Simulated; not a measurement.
Runs of the program on ZnAu. It takes space group Pm-3m (No. 221, cubic). Conventional cell: a = 3.147 Å, b = 3.147 Å, c = 3.147 Å, α = 90.00°, β = 90.00°, γ = 90.00°. Au (site symmetry m-3m) has 8 Zn at 2.73 Å as nearest neighbours. Zn (site symmetry m-3m) has 8 Au at 2.73 Å as nearest neighbours.

```csv
level,pressure (GPa)
r2SCAN,0.5
PBE,(a)
LDA,-6.6
PBEsol,-2.2
```

Alike in all rows: task band structure; potentials or basis all-electron LAPW, scalar-relativistic; no spin polarisation; cell as given; k mesh 8 × 8 × 8; cutoff (eV) 267; smearing fermi-dirac 0.05 eV; basis error allowed 0.001 eV/atom.

Q: Fill in the values left out.

A: (a) 5.1.

Run times: 4 timed runs behind this (inputs of 2 atoms) took 15 to 22 s of wall time each, on one thread of AMD EPYC 7R13 (Zen 3). The hosts were shared, and the program was a development build.
